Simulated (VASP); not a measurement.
# CsBr: an input that fails (relaxed cell and band gap)

CsBr, Pm-3m (no. 221), 2 atoms in the cell.

INCAR:
```
PREC = Accurate ; ENCUT = 600
EDIFF = 1E-7 ; ISMEAR = 0
SIGMA = 0.02 ; LREAL = False
LASPH = True ; GGA_COMPAT = False
ALGO = Normal ; NELM = 80
ISIF = 3 ; LWAVE = False
LCHARG = False ; GGA = LIBXC
LIBXC1 = GGA_X_PBEE ; LIBXC2 = GGA_C_PBE
IBRION = 2 ; EDIFFG = -0.005
NSW = 20
```

KPOINTS:
```
k-points
0
Gamma
  5 5 5
```

POSCAR:
```
CsBr
1.0
    4.3256222200      0.0000000000      0.0000000000
    0.0000000000      4.3256222200      0.0000000000
    0.0000000000      0.0000000000      4.3256222200
Cs Br
1 1
Direct
    0.0000000000      0.0000000000      0.0000000000
    0.5000000000      0.5000000000      0.5000000000
```

Commands:
```
cat potpaw_PBE.64/Cs_sv/POTCAR potpaw_PBE.64/Br/POTCAR > POTCAR
mpirun -np 1 vasp_std > vasp.out
```

VASP stops with:
```
One of the selected functionals for Libxc does not exist. Either you mistyped the name or your installed version of Libxc is not recent enough to include this functional. ---->  I REFUSE TO CONTINUE WITH THIS SICK JOB ... BYE!!! <----
```

Cause: misspelt functional name under LIBXC1.

The VASP run behind this (2 atoms in its input) lasted 0.5 s of wall time on one MPI rank of Intel Xeon 6975P-C (Granite Rapids). The host was shared with other jobs, which can slow a run.
